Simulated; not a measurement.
Consider a crystal of SiRu in space group P-6m2 (No. 187), with Si on 1f; Ru on 1a. A trial structure of SiRu was built thus: species swapped into a database cell of WC, with Ru on the W sites and Si on the C sites.

Level of theory: DFT PBE, scalar-relativistic, plane waves, PAW. Cutoff 420 eV, Γ-centred mesh, Gaussian smearing, no spin polarisation.

The zero of energy is the elements' standard structures at the same level; no fitted shifts are applied.

Q: Give the relaxed lattice parameters and positions.

A:

Space group P-6m2 (No. 187). a = 3.365 Å, b = 3.365 Å, c = 2.924 Å, α = 90.00°, β = 90.00°, γ = 120.00°
| atom | site | symmetry | x | y | z |
| --- | --- | --- | --- | --- | --- |
| Si | 1f | -6m2 | 0.6667 | 0.3333 | 0.5000 |
| Ru | 1a | -6m2 | 0.0000 | 0.0000 | 0.0000 |

It has the tungsten carbide type. Si is surrounded by 6 Ru at 2.43 Å; around Ru lie 6 Si at 2.43 Å. Another local minimum with the same sites may exist.

Q: And its energy and gap?

A: The energy over the elements is −0.49 eV/atom. The gap on the 18×18×20 mesh of the 2-atom cell is 0 eV (a metal).

The last run used Gaussian smearing of 0.10 eV. Symmetry constrained the relaxation, so the result can be a saddle point. Another cell of SiRu relaxed alike, in P2_13 (a Materials Project cell), lies 141 meV/atom lower, so this cell isn't the stable form at this level.

Wall-clock times, where recorded: PBE single point (2 runs, 2 atoms), 0.77 to 3.3 s each; PBE cell relaxation (3 runs, 2 to 8 atoms), 6.7 to 45 s each. They ran on one thread of Intel Xeon Platinum 8488C (Sapphire Rapids). Each time covers all that its run computed. The hosts were shared, and the program was a development build.
